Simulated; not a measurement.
**CaMg₂Bi₂: energy over the lattice constants a and c**

Aim: map the energy of CaMg2Bi2 (P-3m1, No. 164; 5 atoms in the cell) over two coordinates, and find its wells, ridges and stiffness.

Method: DFT PBEsol, scalar-relativistic, plane waves, PAW.

15 further runs of the same task are left out: 15 set aside as unsound or not needed.

**What was measured.**

From “Thermoelectric transport properties of CaMg2Bi2, EuMg2Bi2, and YbMg2Bi2”, 2012, arxiv:1201.2561, for a powder of CaMg2Bi2 at 300 K: lattice constant a 4.7326 ± 0.0001 Å; lattice constant c 7.678 ± 0.0002 Å.

The results are compared with them further down.

### 1 The starting structure

It takes space group P-3m1 (No. 164, trigonal). Conventional cell: a = 4.724 Å, b = 4.724 Å, c = 7.651 Å, α = 90.00°, β = 90.00°, γ = 120.00°. Ca (site symmetry -3m) has 6 Bi at 3.29 Å as nearest neighbours. Mg (site symmetry 3m) is surrounded by 4 Bi at 2.90 to 2.97 Å. Bi (site symmetry 3m) has 4 Mg at 2.90 to 2.97 Å and 3 Ca at 3.29 Å as nearest neighbours.

Structure file:

```
CELL_PARAMETERS angstrom
4.72360 0.00000 0.00000
-2.36180 4.09076 0.00000
0.00000 0.00000 7.65120
ATOMIC_POSITIONS crystal
Ca 0.00000 0.00000 0.00000
Mg 0.33333 0.66667 0.63010
Mg 0.66667 0.33333 0.36990
Bi 0.33333 0.66667 0.24130
Bi 0.66667 0.33333 0.75870
```

The structure comes from the Crystallography Open Database.

### 2 Probe: one point at the start

File input.yaml:

```yaml
crystal:
  lattice:
    - [4.7236010404, 0.0, 0.0]
    - [-2.3618005202, 4.0907584983, 0.0]
    - [0.0, 0.0, 7.6512]
  atoms:
    - { symbol: Ca, position: [0.0, 0.0, 0.0] }
    - { symbol: Mg, position: [0.3333333333, 0.6666666667, 0.6301] }
    - { symbol: Mg, position: [0.6666666667, 0.3333333333, 0.3699] }
    - { symbol: Bi, position: [0.3333333333, 0.6666666667, 0.2413] }
    - { symbol: Bi, position: [0.6666666667, 0.3333333333, 0.7587] }
basis:
  ecutwfc: 520.0
kpoints:
  mp_grid: { grid: [6, 6, 4] }
hamiltonian:
  xc: pbesol
scf:
  occupations: { method: gaussian, width: 0.1 }
output:
  forces: true
  stress: true
  eigenvalues: true
```

The run is started by

```console
$ dft run input.yaml --threads 1 --pin off --max-ram 2048MiB --backend cpu --events-out ev --progress --plain --runs-dir out
```

Output (excerpt; [...] marks lines left out):

```text
Warning: RAYON_NUM_THREADS=1 ignored (pool sized by the plan → 1); use --threads N
[...]
Pseudopotentials: kind: paw
Pseudopotential: Ca, paw, valence charge 10, recommended cutoff 420 eV (normal), Ca.paw
Pseudopotential: Mg, paw, valence charge 10, recommended cutoff 420 eV (normal), Mg.paw
Pseudopotential: Bi, paw, valence charge 15, recommended cutoff 420 eV (normal), Bi.paw
Functional definition: PBEsol
[...]
Crystal: 5 atoms, lattice volume = 147.845 Å³
Basis set: ecut = 520 eV, 3995 PW (Γ), exchange–correlation on 72×72×120 points (8 copies of the dense FFT grid, shifted against one another)
Bands: 36, of which v1, the nominal top of the filled ones, is band 30 counted from 1 (29 counted from 0)
[...]
SCF converged after 7 iterations
Free energy (F): -30104.697163 eV
[...]
E sigma→0 (E₀):  -30104.697163 eV
Entropy (-TS):   -0.000001 eV (-0.000 meV/atom)
Fermi energy:    7.949151 eV
[...]
--- Forces (eV/Å), atoms counted from 1 ---
  atom   1  Ca    -0.00000000    -0.00000000     0.00000000
  atom   2  Mg     0.00000000    -0.00000000    -0.03755535
  atom   3  Mg     0.00000000     0.00000000     0.03755535
  atom   4  Bi     0.00000000    -0.00000000    -0.13642139
  atom   5  Bi     0.00000000     0.00000000     0.13642139
[...]
--- Stress (GPa, compression-positive) ---
        0.185900      -0.000000      -0.000000
        0.000000       0.185900      -0.000000
       -0.000000       0.000000      -0.197130
  P = ⅓ Tr σ = 0.0582 GPa (0.582 kbar)
--- Band table (eV; the first three rows and the last of 24) ---
[...]
```

Run time: 6.8 s. Hardware: 1 thread of Arm Neoverse V2, shared host; peak memory 0.47 GiB.

From the probe: pressure 0.1 GPa, largest force 0.14 eV/Å, gap on this mesh 0.52 eV. The gap decides the next run's mesh: 9×9×6 points and a smearing of 0.02 eV.

### 3 The relaxation

Edit input.yaml of step 2 so:

```diff
@@ -14,3 +14,3 @@
 kpoints:
-  mp_grid: { grid: [6, 6, 4] }
+  mp_grid: { grid: [9, 9, 6] }
 hamiltonian:
@@ -18,3 +18,3 @@
 scf:
-  occupations: { method: gaussian, width: 0.1 }
+  occupations: { method: gaussian, width: 0.02 }
 output:
@@ -23 +23,6 @@
   eigenvalues: true
+relax:
+  adjacent_minimum: "off"
+  f_tol: 0.005
+  max_steps: 80
+  cell: { stress_tol: 0.05 }
```

The run is started by

```console
$ dft run input.yaml --threads 1 --pin off --max-ram 2048MiB --backend cpu --events-out ev --progress --plain --runs-dir out
```

Output:

```text
Warning: RAYON_NUM_THREADS=1 ignored (pool sized by the plan → 1); use --threads N
Engine: dft, aarch64-unknown-linux-gnu
Pseudopotentials: kind: paw
Pseudopotential: Ca, paw, valence charge 10, recommended cutoff 420 eV (normal), Ca.paw
Pseudopotential: Mg, paw, valence charge 10, recommended cutoff 420 eV (normal), Mg.paw
Pseudopotential: Bi, paw, valence charge 15, recommended cutoff 420 eV (normal), Bi.paw
Functional definition: PBEsol
  exchange = pbesol_x
  correlation = pbesol_c
Crystal: 5 atoms, lattice volume = 147.845 Å³
Basis set: ecut = 520 eV, 3995 PW (Γ), exchange–correlation on 72×72×120 points (8 copies of the dense FFT grid, shifted against one another)
Bands: 36, of which v1, the nominal top of the filled ones, is band 30 counted from 1 (29 counted from 0)
Symmetry: 12 space group operations
Space group: P-3m1 (ITA 164), of the structure as read, at distance tolerance 5.3e-5 Å
k-points: 62 of 486
Non-local potential: Ca, projectors of the file, l = 0: 3, l = 1: 2, l = 2: 2
Non-local potential: Mg, projectors of the file, l = 0: 3, l = 1: 2, l = 2: 1
Non-local potential: Bi, projectors of the file, l = 0: 2, l = 1: 2, l = 2: 2, l = 3: 2
PAW form: soft (Blöchl's): semilocal exchange-correlation on the pseudo side does not see the compensation charge
PAW frozen core: Ca, regenerated for the run's functional, and the local potential with it (the file was generated under x = pbe(κ = 0.804, μ = 0.2195149727645171), c = pbe(β = 0.06672455060314922))
PAW frozen core: Mg, regenerated for the run's functional, and the local potential with it (the file was generated under x = pbe(κ = 0.804, μ = 0.2195149727645171), c = pbe(β = 0.06672455060314922))
PAW frozen core: Bi, regenerated for the run's functional, and the local potential with it (the file was generated under x = pbe(κ = 0.804, μ = 0.2195149727645171), c = pbe(β = 0.06672455060314922))
PAW one-centre angular grid: Ca, 110 points (default); XC on 64 Gauss nodes
PAW one-centre angular grid: Mg, 110 points (default); XC on 64 Gauss nodes
PAW one-centre angular grid: Bi, 590 points (default); XC on 64 Gauss nodes
Initial density: superposition of atomic densities (neutral atoms: chi_scale 0, normalization atom), corrected by the library's trained network
Initial wavefunctions: pseudopotential atomic-orbital guess
Functional: x = pbesol(κ = 0.804, μ = 0.12345679012345678), c = pbesol(β = 0.046)
SCF iter   1: F=—  HF=-30104.712353 eV  |F-HF|=—  |Δ(HF+E_count)|=         —  Δρ=2.85e-3  dr2=1.77e-2  ethr=1.77e-3  ⟨swp⟩=9.9  Hψ=12034  notcnv=0
preconditioner: auto → Resta (q_TF=auto, 2.348 Å⁻¹)  ε∞=4.2  [insulator: Δε(μ)=0.507 eV  Ē_g=6.840 eV  σ=0.020 eV  W_gap=1.00  n_scr=34 (ndim 8)  ℏωp=12.2 eV  f_vac=0.023  D(μ)=0.00/eV (n_scr^D=0)  ε∞_Penn≈4.2]
SCF iter   2: F=—  HF=-30104.709741 eV  |F-HF|=—  |Δ(HF+E_count)|=   2.61e-3  Δρ=1.54e-3  dr2=6.81e-3  ethr=2.95e-5  ⟨swp⟩=3.2  Hψ=4526  notcnv=0  defer=102
SCF iter   3: F=—  HF=-30104.708725 eV  |F-HF|=—  |Δ(HF+E_count)|=   1.02e-3  Δρ=4.24e-4  dr2=9.51e-4  ethr=1.14e-5  ⟨swp⟩=2.1  Hψ=2932  notcnv=0  defer=102
SCF iter   4: F=—  HF=-30104.708644 eV  |F-HF|=—  |Δ(HF+E_count)|=   8.15e-5  Δρ=1.58e-4  dr2=7.35e-5  ethr=1.58e-6  ⟨swp⟩=2.0  Hψ=2956  notcnv=0  defer=102
SCF iter   5: F=—  HF=-30104.708710 eV  |F-HF|=—  |Δ(HF+E_count)|=   6.58e-5  Δρ=4.31e-5  dr2=5.62e-6  ethr=1.22e-7  ⟨swp⟩=2.0  Hψ=2541  notcnv=0  defer=102
SCF iter   6: F=—  HF=-30104.708713 eV  |F-HF|=—  |Δ(HF+E_count)|=   2.97e-6  Δρ=1.24e-5  dr2=3.67e-7  ethr=9.37e-9  ⟨swp⟩=2.1  Hψ=3094  notcnv=0  defer=102
SCF iter   7: F=-30104.708713 eV  HF=-30104.708713 eV  |F-HF|=2.90e-9  |Δ(HF+E_count)|=   2.40e-7  Δρ=3.76e-6  dr2=3.99e-8  ethr=1.67e-10  ⟨swp⟩=10.4  Hψ=11680  notcnv=0
SCF 1 converged in 7 iterations: F = -30104.708713 eV  dr2 = 3.99e-8
relax step   1: F+E_penalty+E_count = -30104.70871286 eV  Δ(F+E_penalty+E_count) = +0.000e0 eV  max|allowed force component| = 1.368e-1 eV/Å  Δτ_max = 0.0000 Å  P = +0.060 GPa  Ω = 147.845 Å³  (7 SCF iters, dr2 threshold 1.00e-7 eV, accepted)
Crystal: 5 atoms, lattice volume = 147.621 Å³
Initial density: handed on by an earlier stage of this run
Initial wavefunctions: those handed on with the density
iter 1 solved again at ethr=8.49e-6 eV; its pass at ethr=3.10e-3 eV (dr2=5.09e-3 eV) is discarded
SCF iter   1: F=—  HF=-30104.714852 eV  |F-HF|=—  |Δ(HF+E_count)|=         —  Δρ=1.83e-3  dr2=5.24e-3  ethr=8.49e-6  ⟨swp⟩=2.6  Hψ=13139  notcnv=0
preconditioner: auto → Resta (q_TF=auto, 2.348 Å⁻¹)  ε∞=4.2  [insulator: Δε(μ)=0.514 eV  Ē_g=6.829 eV  σ=0.020 eV  W_gap=1.00  n_scr=34 (ndim 8)  ℏωp=12.2 eV  f_vac=0.020  D(μ)=0.00/eV (n_scr^D=0)  ε∞_Penn≈4.2]
SCF iter   2: F=—  HF=-30104.713239 eV  |F-HF|=—  |Δ(HF+E_count)|=   1.61e-3  Δρ=8.17e-4  dr2=9.09e-4  ethr=8.49e-6  ⟨swp⟩=2.0  Hψ=3721  notcnv=0
SCF iter   3: F=—  HF=-30104.712946 eV  |F-HF|=—  |Δ(HF+E_count)|=   2.94e-4  Δρ=1.67e-4  dr2=3.08e-5  ethr=1.52e-6  ⟨swp⟩=2.0  Hψ=3410  notcnv=0
SCF iter   4: F=—  HF=-30104.713009 eV  |F-HF|=—  |Δ(HF+E_count)|=   6.31e-5  Δρ=3.73e-5  dr2=3.12e-6  ethr=5.13e-8  ⟨swp⟩=2.1  Hψ=3264  notcnv=0
SCF iter   5: F=-30104.713009 eV  HF=-30104.713009 eV  |F-HF|=1.37e-8  |Δ(HF+E_count)|=   1.02e-7  Δρ=9.43e-6  dr2=3.19e-7  ethr=8.33e-10  ⟨swp⟩=8.1  Hψ=10916  notcnv=0
SCF 2 converged in 5 iterations: F = -30104.713009 eV  dr2 = 3.19e-7
relax step   2: F+E_penalty+E_count = -30104.71300872 eV  Δ(F+E_penalty+E_count) = -4.296e-3 eV  max|allowed force component| = 7.922e-2 eV/Å  Δτ_max = 0.0452 Å  P = -0.085 GPa  Ω = 147.621 Å³  energy of the carried Pulay correction = +3.914e-6 eV  (5 SCF iters, dr2 threshold 5.00e-7 eV, accepted)
Crystal: 5 atoms, lattice volume = 147.552 Å³
Basis set: ecut = 520 eV, 3983 PW (Γ), exchange–correlation on 72×72×120 points (8 copies of the dense FFT grid, shifted against one another)
iter 1 solved again at ethr=5.98e-7 eV; its pass at ethr=3.10e-3 eV (dr2=3.59e-4 eV) is discarded
SCF iter   1: F=—  HF=-30104.714316 eV  |F-HF|=—  |Δ(HF+E_count)|=         —  Δρ=5.11e-4  dr2=3.85e-4  ethr=5.98e-7  ⟨swp⟩=3.1  Hψ=10992  notcnv=0
preconditioner: auto → Resta (q_TF=auto, 2.348 Å⁻¹)  ε∞=4.2  [insulator: Δε(μ)=0.522 eV  Ē_g=6.853 eV  σ=0.020 eV  W_gap=1.00  n_scr=34 (ndim 8)  ℏωp=12.2 eV  f_vac=0.019  D(μ)=0.00/eV (n_scr^D=0)  ε∞_Penn≈4.2]
SCF iter   2: F=—  HF=-30104.714198 eV  |F-HF|=—  |Δ(HF+E_count)|=   1.18e-4  Δρ=2.34e-4  dr2=7.48e-5  ethr=5.98e-7  ⟨swp⟩=2.0  Hψ=3312  notcnv=0
SCF iter   3: F=—  HF=-30104.714173 eV  |F-HF|=—  |Δ(HF+E_count)|=   2.44e-5  Δρ=4.39e-5  dr2=2.56e-6  ethr=1.25e-7  ⟨swp⟩=2.0  Hψ=3346  notcnv=0
SCF iter   4: F=-30104.714173 eV  HF=-30104.714173 eV  |F-HF|=6.37e-8  |Δ(HF+E_count)|=   2.09e-7  Δρ=1.10e-5  dr2=3.00e-7  ethr=6.54e-10  ⟨swp⟩=7.4  Hψ=10968  notcnv=0
SCF 3 converged in 4 iterations: F = -30104.714173 eV  dr2 = 3.00e-7
relax step   3: F+E_penalty+E_count = -30104.71417297 eV  Δ(F+E_penalty+E_count) = -1.164e-3 eV  max|allowed force component| = 8.275e-3 eV/Å  Δτ_max = 0.0130 Å  P = -0.016 GPa  Ω = 147.552 Å³  energy of the carried Pulay correction = +5.113e-6 eV  (4 SCF iters, dr2 threshold 3.92e-7 eV, accepted)
Crystal: 5 atoms, lattice volume = 147.500 Å³
iter 1 solved again at ethr=9.75e-9 eV; its pass at ethr=3.10e-3 eV (dr2=5.85e-6 eV) is discarded
SCF iter   1: F=—  HF=-30104.714203 eV  |F-HF|=—  |Δ(HF+E_count)|=         —  Δρ=5.59e-5  dr2=7.31e-6  ethr=9.75e-9  ⟨swp⟩=3.0  Hψ=11873  notcnv=0
preconditioner: auto → Resta (q_TF=auto, 2.348 Å⁻¹)  ε∞=4.2  [insulator: Δε(μ)=0.518 eV  Ē_g=6.851 eV  σ=0.020 eV  W_gap=1.00  n_scr=34 (ndim 8)  ℏωp=12.2 eV  f_vac=0.019  D(μ)=0.00/eV (n_scr^D=0)  ε∞_Penn≈4.2]
SCF iter   2: F=—  HF=-30104.714201 eV  |F-HF|=—  |Δ(HF+E_count)|=   2.27e-6  Δρ=2.97e-5  dr2=1.80e-6  ethr=9.75e-9  ⟨swp⟩=2.0  Hψ=2547  notcnv=0
SCF iter   3: F=—  HF=-30104.714200 eV  |F-HF|=—  |Δ(HF+E_count)|=   5.03e-7  Δρ=6.05e-6  dr2=1.19e-7  ethr=3.01e-9  ⟨swp⟩=2.0  Hψ=3947  notcnv=0
SCF iter   4: F=—  HF=-30104.714200 eV  |F-HF|=—  |Δ(HF+E_count)|=   8.90e-9  Δρ=1.86e-6  dr2=1.37e-8  ethr=1.98e-10  ⟨swp⟩=2.0  Hψ=3672  notcnv=0
SCF iter   5: F=-30104.714200 eV  HF=-30104.714200 eV  |F-HF|=4.55e-10  |Δ(HF+E_count)|=   2.67e-9  Δρ=5.22e-7  dr2=8.77e-10  ethr=1.08e-11  ⟨swp⟩=4.8  Hψ=7596  notcnv=0
SCF 4 converged in 5 iterations: F = -30104.714200 eV  dr2 = 8.77e-10
relax step   4: F+E_penalty+E_count = -30104.71420016 eV  Δ(F+E_penalty+E_count) = -2.720e-5 eV  max|allowed force component| = 1.650e-3 eV/Å  Δτ_max = 0.0013 Å  P = -0.000 GPa  Ω = 147.500 Å³  energy of the carried Pulay correction = +6.022e-6 eV  (5 SCF iters, dr2 threshold 6.49e-9 eV, accepted)
Initial wavefunctions: pseudopotential atomic-orbital guess (no wavefunctions were taken with the density)
iter 1 solved again at ethr=6.22e-7 eV; its pass at ethr=3.10e-3 eV (dr2=3.73e-4 eV) is discarded
SCF iter   1: F=—  HF=-30104.714138 eV  |F-HF|=—  |Δ(HF+E_count)|=         —  Δρ=5.58e-5  dr2=8.29e-8  ethr=6.22e-7  ⟨swp⟩=3.0  Hψ=17666  notcnv=0
eigensolver tolerance schedule: the retry pair's looser diagonalisation over-reported the residual by 4499.01 of it (diagonalisation noise at 9.24 of the residual, at the tolerance the schedule requests for it); recorded, not acted on — ethr = c·dr2/N_el stays at c = 1.0e-1
SCF iter   2: F=—  HF=-30104.714192 eV  |F-HF|=—  |Δ(HF+E_count)|=   5.37e-5  Δρ=2.81e-5  dr2=2.13e-8  ethr=1.38e-10  ⟨swp⟩=3.3  Hψ=5716  notcnv=0
SCF iter   3: F=—  HF=-30104.714197 eV  |F-HF|=—  |Δ(HF+E_count)|=   4.61e-6  Δρ=3.64e-6  dr2=1.58e-9  ethr=3.55e-11  ⟨swp⟩=2.0  Hψ=3310  notcnv=0
SCF iter   4: F=—  HF=-30104.714197 eV  |F-HF|=—  |Δ(HF+E_count)|=   7.30e-8  Δρ=3.96e-7  dr2=1.90e-10  ethr=2.64e-12  ⟨swp⟩=2.0  Hψ=3351  notcnv=0
SCF iter   5: F=-30104.714197 eV  HF=-30104.714197 eV  |F-HF|=1.09e-11  |Δ(HF+E_count)|=  6.91e-11  Δρ=1.39e-7  dr2=2.37e-11  ethr=1.00e-12  ⟨swp⟩=5.4  Hψ=8615  notcnv=0
SCF 5 converged in 5 iterations: F = -30104.714197 eV  dr2 = 2.37e-11
relax step   5: F+E_penalty+E_count = -30104.71419665 eV  Δ(F+E_penalty+E_count) = +3.513e-6 eV  max|allowed force component| = 1.642e-3 eV/Å  Δτ_max = 0.0000 Å  P = -0.000 GPa  Ω = 147.500 Å³  stress off target by 6.15e-3 GPa  SCF on the basis re-selected at this cell (its energy is not comparable with the rows above)  (5 SCF iters)
basis re-selected at this cell: Δ(F+E_penalty+E_count) = +3.513e-6 eV, ΔP = -0.000 GPa vs the last step (what re-selecting the basis moved, of the pressure what is left beyond the Pulay correction that the steps carried, after the strain that the cell walked since its last selection, with what the two solves' SCF thresholds leave and, on support functions, any second-order correction that the steps lacked; it is no measure of the basis error at this ecutwfc). This SCF's stress stands 6.15e-3 GPa from its target on what of the cell is left free (relax.cell.stress_tol is 5.00e-2 GPa) and its largest allowed force component is 1.64e-3 eV/Å (relax.f_tol is 5.00e-3 eV/Å): within both
SCF converged after 5 iterations
Free energy (F): -30104.714197 eV
Harris-Foulkes:  -30104.714197 eV  (|F-HF|=1.09e-11)
Internal energy: -30104.714197 eV  (E = F + TS)
E sigma→0 (E₀):  -30104.714197 eV
Fermi energy:    7.980253 eV
--- Per-component energies (eV) ---
  E_band       = -1083.698764
  E_kinetic    = 1038.584759
  E_local      = -7356.727146  (includes V_loc(G=0)·N_el)
  E_nonlocal   = 1375.074011
  E_hartree    = 2543.070144
  E_xc         = -492.590113
  E_vxc        = -532.115463  (∫ρ·V_xc dr)
  E_paw        = -22420.030969  (= ΣΔE_a)
  E_vpaw       = -694.654632  (= ΣTr[D̂ρ^β])
  E_aug_tail   = -0.000341  (compensation charges beyond the density's cutoff)
  E_ewald      = -4792.510564
  E_core_change = 0.416023  (= ΣΔE_core)
  E_smearing   = -0.000000  (= −TS)
  E_closure    = 0.000000  (closes the sum)
  Σ components = -30104.714197   (vs F -30104.714197, Δ=0.00e0)
--- Forces (eV/Å), atoms counted from 1 ---
  atom   1  Ca     0.00000000     0.00000000     0.00000000
  atom   2  Mg     0.00000000    -0.00000000    -0.00164199
  atom   3  Mg     0.00000000     0.00000000     0.00164199
  atom   4  Bi    -0.00000000    -0.00000000    -0.00027178
  atom   5  Bi     0.00000000     0.00000000     0.00027178
  max |Σ_I F_I| component: 4.63e-18 eV/Å
--- Stress (GPa, compression-positive) ---
        0.002777       0.000000      -0.000000
        0.000000       0.002777       0.000000
       -0.000000       0.000000      -0.006154
  P = ⅓ Tr σ = -0.0002 GPa (-0.002 kbar)
--- Band table (eV; the first three rows and the last of 62) ---
  k-point 0: bands = ["-68.2785", "-68.2778", "-35.2226", "-35.2226", "-35.2192", "-35.2188", "-35.2188", "-35.2154", "-33.6511", "-14.7809", "-14.7809", "-14.7645", "-14.2968", "-14.2968", "-14.2773", "-14.2698", "-14.2587", "-14.2587", "-14.2561", "-14.2561", "-14.2465", "-14.2465", "-3.4710", "-2.7374", "3.3202", "6.4392", "6.4392", "7.6004", "7.6004", "7.7214", "8.2391", "8.6065", "9.8518", "10.0283", "10.0283", "10.6226"]
  k-point 1: bands = ["-68.2785", "-68.2778", "-35.2226", "-35.2226", "-35.2192", "-35.2188", "-35.2188", "-35.2154", "-33.6511", "-14.7810", "-14.7810", "-14.7645", "-14.2963", "-14.2963", "-14.2772", "-14.2699", "-14.2588", "-14.2588", "-14.2559", "-14.2559", "-14.2470", "-14.2470", "-3.4300", "-2.7974", "3.4889", "6.4878", "6.4878", "6.8483", "7.4960", "7.4960", "8.5765", "8.9998", "9.9983", "9.9983", "10.0779", "10.7263"]
  k-point 2: bands = ["-68.2785", "-68.2778", "-35.2226", "-35.2226", "-35.2192", "-35.2188", "-35.2188", "-35.2154", "-33.6511", "-14.7810", "-14.7810", "-14.7644", "-14.2953", "-14.2953", "-14.2770", "-14.2702", "-14.2588", "-14.2588", "-14.2557", "-14.2557", "-14.2482", "-14.2482", "-3.3134", "-2.9510", "3.9517", "5.8248", "6.6197", "6.6197", "7.2636", "7.2636", "8.6745", "9.3071", "9.9180", "9.9180", "10.8245", "11.0893"]
  k-point 61: bands = ["-68.2781", "-68.2781", "-35.2232", "-35.2221", "-35.2221", "-35.2183", "-35.2159", "-35.2159", "-33.6504", "-14.7869", "-14.7737", "-14.7737", "-14.2936", "-14.2798", "-14.2798", "-14.2728", "-14.2728", "-14.2565", "-14.2563", "-14.2534", "-14.2474", "-14.2474", "-2.6481", "-2.6481", "3.7722", "3.7722", "4.7991", "4.8474", "6.4536", "6.4536", "9.3590", "9.3590", "10.4634", "10.6977", "11.2312", "11.2312"]
--- Relaxed structure (4 steps of the walk, 4 accepted, 1 SCFs on fresh bases) ---
  F+E_penalty+E_count = -30104.71419665 eV   max|allowed force component| = 1.642e-3 eV/Å   (the final SCF, on the basis selected at the relaxed cell)
  cell:  # Å, volume = 147.5001 Å³
    - [4.734329715101061, 0.0, -2.772273628279882e-18]
    - [-2.3671648575505304, 4.100049803169064, 1.38613681413994e-18]
    - [-4.490476609551701e-18, 5.3877558915123506e-33, 7.5987940964443945]
  atoms:
    - { symbol: Ca, position: [3.2494943935819243e-35, -5.002252190527908e-35, 5.6681418469547495e-21] }
    - { symbol: Mg, position: [0.3333333333333333, 0.6666666666666666, 0.628963796994137] }
    - { symbol: Mg, position: [0.6666666666666666, 0.3333333333333333, 0.3710362030058631] }
    - { symbol: Bi, position: [0.3333333333333333, 0.6666666666666666, 0.23713405422956782] }
    - { symbol: Bi, position: [0.6666666666666666, 0.3333333333333333, 0.7628659457704322] }
```

Run time: 90 s. Hardware: 1 thread of Arm Neoverse V2, shared host; peak memory 0.63 GiB.

Step by step:

```csv
step,energy from step 1 (eV/cell),largest force component (eV/Å),pressure (GPa),volume (Å³)
1,0.0000,0.1368,0.06,147.84
2,-0.0043,0.0792,-0.09,147.62
3,-0.0055,0.0083,-0.02,147.55
4,-0.0055,0.0016,0.00,147.50
5,-0.0055,0.0016,0.00,147.50
```

Step 1 is the start. Step 5 repeats the geometry before it on a plane-wave basis chosen anew for that cell, so its energy need not be comparable with the rows above.

|  | before | after | change |
| --- | --- | --- | --- |
| a (Å) | 4.724 | 4.734 | +0.2 % |
| b (Å) | 4.724 | 4.734 | +0.2 % |
| c (Å) | 7.651 | 7.599 | -0.7 % |
| volume (Å³/atom) | 29.57 | 29.50 | -0.2 % |
| shortest distance (Å) | 2.899 | 2.917 | +0.6 % |
| space group (0.01 Å) | P-3m1 | P-3m1 | same |

Forces and stress were held to the start's 12 operations: a distortion of lower symmetry was not tested.

### 4 The zero of the map

File input.yaml:

```yaml
crystal:
  lattice:
    - [4.7343297151, 0.0, 0.0]
    - [-2.3671648576, 4.1000498032, 0.0]
    - [0.0, 0.0, 7.5987940964]
  atoms:
    - { symbol: Ca, position: [0.0, 0.0, 0.0] }
    - { symbol: Mg, position: [0.3333333333, 0.6666666667, 0.628963797] }
    - { symbol: Mg, position: [0.6666666667, 0.3333333333, 0.371036203] }
    - { symbol: Bi, position: [0.3333333333, 0.6666666667, 0.2371340542] }
    - { symbol: Bi, position: [0.6666666667, 0.3333333333, 0.7628659458] }
basis:
  ecutwfc: 520.0
kpoints:
  mp_grid: { grid: [9, 9, 6] }
hamiltonian:
  xc: pbesol
scf:
  occupations: { method: fermi_dirac, width: 0.2 }
output:
  forces: true
  stress: true
  eigenvalues: true
```

The run is started by

```console
$ dft run input.yaml --threads 1 --pin off --max-ram 2048MiB --backend cpu --events-out ev --progress --plain --runs-dir out
```

Output (excerpt; [...] marks lines left out):

```text
Warning: RAYON_NUM_THREADS=1 ignored (pool sized by the plan → 1); use --threads N
band count auto-derived: 38 (N_el = 60.0; filled up to band 30; 36 by the electrons, moments and atoms)
[...]
Pseudopotentials: kind: paw
Pseudopotential: Ca, paw, valence charge 10, recommended cutoff 420 eV (normal), Ca.paw
Pseudopotential: Mg, paw, valence charge 10, recommended cutoff 420 eV (normal), Mg.paw
[...]
  atom   2  Mg     0.00000000     0.00000000     0.00277972
  atom   3  Mg    -0.00000000    -0.00000000    -0.00277972
  atom   4  Bi     0.00000000     0.00000000    -0.00016597
  atom   5  Bi    -0.00000000    -0.00000000     0.00016597
[...]
--- Stress (GPa, compression-positive) ---
        0.035147      -0.000000       0.000000
        0.000000       0.035147       0.000000
        0.000000       0.000000      -0.042034
  P = ⅓ Tr σ = 0.0094 GPa (0.094 kbar)
--- Band table (eV; the first three rows and the last of 62) ---
[...]
```

It took 18 s on 1 thread of Arm Neoverse V2, shared host; peak memory 0.61 GiB.

### 5 Plan of the scan

The energy is mapped over the lattice constants a and c of the conventional cell.

- lattice constant a (and b): 7 values from 4.403 to 5.066 Å
- lattice constant c: 7 values from 6.991 to 8.207 Å

Nothing else is relaxed (fractional coordinates fixed). Energies count from the relaxed crystal. Points are written as (first, second).

Of the runs on the grid, 8 are shown in the steps below; the others differ only in the two coordinates.

(Part 1 of 2 ends here.)
